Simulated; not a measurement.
# Varying the input for CdF2

All trials start from this input:

```yaml
crystal:
  lattice:
    - [0.0, 2.694, 2.694]
    - [2.694, 0.0, 2.694]
    - [2.694, 2.694, 0.0]
  atoms:
    - { symbol: Cd, position: [0.0, 0.0, 0.0] }
    - { symbol: F, position: [0.25, 0.25, 0.25] }
    - { symbol: F, position: [0.75, 0.75, 0.75] }
basis:
  ecutwfc: 420
kpoints:
  mp_grid: { grid: [6, 6, 6] }
hamiltonian:
  xc: pbe
scf:
  occupations: { method: gaussian, width: 0.1 }
output:
  forces: true
  stress: true
  eigenvalues: true
```

Command:

```bash
dft run input.yaml --threads 1 --pin off --max-ram 1331MiB --backend cpu --events-out ev --progress --plain --runs-dir out
```

The run converges in 6 SCF iterations on 16 irreducible k-points: pressure 5.46 GPa, gap on the sampled k-points 3.12 eV. It ran for 1.7 s on 1 thread of Arm Neoverse N1 (shared host), peak memory 0.27 GiB.

The inputs are trials, many of them unsound on purpose. Their numbers show the effect of the settings and aren't properties of the material. Each trial's input is given as a difference from the reference's; energies are extrapolated to zero smearing where there is one, and pressure is positive in compression. Charged cells sit in a uniform background, and their pressures hang on that convention.

Problem. Trial 1:

```diff
 basis:
+  ecutrho_ratio: 12
 hamiltonian:
-  xc: pbe
+  xc: lda
 scf:
+  max_iter: 100
```

What happens?

Solution. The run converges in 6 SCF iterations on 16 irreducible k-points: pressure -5.70 GPa, gap on the sampled k-points 2.83 eV. It took 1.9 s.

Problem. Trial 2:

```diff
+total_charge: -0.1
 hamiltonian:
+  dispersion: d3bj
```

What does the program give?

Solution. The run converges in 6 SCF iterations on 16 irreducible k-points: pressure 5.23 GPa (with the neutralising background of the charged cell), no gap. It took 1.9 s.

Problem. Trial 3:

```diff
 basis:
-  ecutwfc: 420
+  ecutwfc: "33 Ry"
 kpoints:
-  mp_grid: { grid: [6, 6, 6] }
+  mp_grid: { grid: [4, 5, 4], shift: [0.79, 0.57, 0.82] }
 scf:
+  eigensolver: { kind: davidson, full_accuracy: true }
+  max_iter: 77
```

What happens?

Solution. The run converges in 6 SCF iterations on 80 irreducible k-points: energy 2.98 meV per atom below the reference, pressure 5.46 GPa, gap on the sampled k-points 3.31 eV. It took 12 s. It warns that the mesh lowers the symmetry.

Problem. Trial 4:

```diff
 kpoints:
+  band_path: { path: [[0, 0, 0], [0.5, 0, 0], [0.5, 0.5, 0.5]], npoints: 4 }
 hamiltonian:
-  xc: pbe
+  xc: rpbe
 scf:
-  occupations: { method: gaussian, width: 0.1 }
+  occupations: { method: fermi_dirac, width: 0.03 }
 output:
+  efg: {}
```

What happens?

Solution. The run converges in 6 SCF iterations on 16 irreducible k-points: pressure 10.26 GPa, gap on the sampled k-points 3.32 eV. It took 3.3 s. It warns that field gradients leave spin–orbit coupling out.

Problem. Trial 5:

```diff
 basis:
-  ecutwfc: 420
+  ecutwfc: 240
 scf:
-  occupations: { method: gaussian, width: 0.1 }
+  occupations: { method: fixed }
+  mixing: { beta: 0.55, preconditioner: none }
+  initial_density: { chi_scale: 0, normalization: atom }
+  max_iter: 97
```

What happens?

Solution. The run converges in 9 SCF iterations on 16 irreducible k-points: energy 3.29 eV per atom above the reference, pressure -2.88 GPa (unreliable at so low a cutoff), gap on the sampled k-points 3.28 eV. It took 1.1 s. It warns that the cutoff lies under the recommended one, 420 eV for these potentials.

Problem. Trial 6:

```diff
 scf:
-  occupations: { method: gaussian, width: 0.1 }
+  occupations: { method: fermi_dirac, width: "600 K" }
 output:
+  polarization: {}
```

What happens?

Solution. The program refuses the input:

```text
Error: output.polarization with scf.occupations: <smearing|tetrahedron|explicit> — the Berry phase is that of a manifold of filled bands, the same in number at every k-point — a smearing, tetrahedron or explicit fill defines no such manifold; use scf.occupations.method: fixed on an insulating deck
```

Next try, with these keys changed back:

```diff
 scf:
-  occupations: { method: fermi_dirac, width: "600 K" }
+  occupations: { method: gaussian, width: 0.1 }
```

The message stays the same; the change is kept.